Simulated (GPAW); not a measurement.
Runs of GPAW 26.7.0 on Pb. The structure is cubic, space group Fm-3m (No. 225). The conventional cell has a = 4.950 Å, b = 4.950 Å, c = 4.950 Å, α = 90.00°, β = 90.00°, γ = 90.00°. Around Pb (site symmetry m-3m) lie 12 Pb at 3.50 Å. 

```csv
level,potentials or basis,eigensolver,gap on the mesh (eV),pressure (GPa),relaxed volume (Å³/atom)
TPSS,"GPAW PAW data sets (gpaw-data 1.2.1), pw",davidson,none,0.0,30.61
revPBE,"the program's PAW data sets (release 1.2.1) made for this functional, pw",-,none,0.0,(a)
BLYP,"PAW data sets generated in the run's folder for this functional, pw",davidson,none,0.0,34.36
AM05,"PAW data sets generated in the run's folder for this functional, pw",-,none,0.0,29.95
LDA,"the program's PAW data sets (release 1.2.1) made for this functional, pw",-,none,0.0,28.86
PW91,"PAW data sets generated in the run's folder for this functional, pw",-,none,0.1,31.55
PBEsol,"PAW data sets generated in the run's folder for this functional, pw",-,none,0.0,(b)
SCAN,"GPAW PAW data sets (gpaw-data 1.2.1), pw",-,none,0.0,30.51
```

Alike in all rows: task relaxation of cell and atoms; no spin polarisation; cell relaxed; k mesh 9 × 9 × 9; cutoff (eV) 600; smearing fermi-dirac 0.05 eV.

**Question.** Fill in the values left out.

**Answer.** (a) 32.56; (b) 29.77.

Caveats: the real-space grid changes only in steps as the cell moves; the PAW data sets were made with another functional, which shifts forces and pressure a little (some runs).

A k mesh can miss the band edges, and the runs leave out spin-orbit coupling on Pb.

A gap of «none» marks a metal or a gap under the smearing width.

Runs at the PBE level aren't shown here.

Run times: 8 timed runs behind this took 20 to 81 s of wall time each (median 27 s), on one thread of Arm Neoverse V2. Of these: PBEsol cell relaxation, 20 s; AM05 cell relaxation, 20 s; PW91 cell relaxation, 23 s; revPBE cell relaxation, 30 s; TPSS cell relaxation, 73 s; SCAN cell relaxation, 81 s. Each time covers all that its run computed. The hosts were shared with other jobs.
